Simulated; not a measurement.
Write the native input for the program that does the following.

```
Task                : single point
Functional          : PBE
Potentials or basis : built-in PAW
Cutoff              : 420 eV (not typed: the program's choice for these potentials)
k mesh              : 7 × 7 × 7
Occupations         : gaussian, width 0.018 eV
Spin                : no spin polarisation
```

Crystal: Sn2Ir.

```
CELL_PARAMETERS angstrom
0.00000 3.16900 3.16900
3.16900 0.00000 3.16900
3.16900 3.16900 0.00000
ATOMIC_POSITIONS crystal
Ir 0.00000 0.00000 0.00000
Sn 0.75000 0.75000 0.75000
Sn 0.25000 0.25000 0.25000
```

One way to write it, as run:

input.yaml

```yaml
crystal:
  lattice:
    - [0.0, 3.169, 3.169]
    - [3.169, 0.0, 3.169]
    - [3.169, 3.169, 0.0]
  atoms:
    - { symbol: Ir, position: [0.0, 0.0, 0.0] }
    - { symbol: Sn, position: [0.75, 0.75, 0.75] }
    - { symbol: Sn, position: [0.25, 0.25, 0.25] }
hamiltonian:
  xc: pbe
  pseudopotentials: { kind: paw }
kpoints:
  mp_grid: { grid: [7, 7, 7] }
scf:
  occupations: { method: gaussian, width: 0.018 }
output:
  forces: true
  stress: true
  eigenvalues: true
  write_density: true
  write_potential: true
  elf: true
  volumetric_format: npy
```

Potentials or basis: built-in PAW.

The run is started by

```console
$ dft run input.yaml --threads 2 --pin off --max-ram 5632MiB --backend cpu --events-out ev --progress --plain --runs-dir out
```

It gave:

```yaml
Pressure: 5.2 GPa
Band_gap_on_the_k_mesh: none (metal or under the smearing width)
```

It took 0.79 s on 2 threads of Intel(R) Xeon(R) 6975P-C (Granite Rapids) (shared host), peak memory 0.39 GiB.
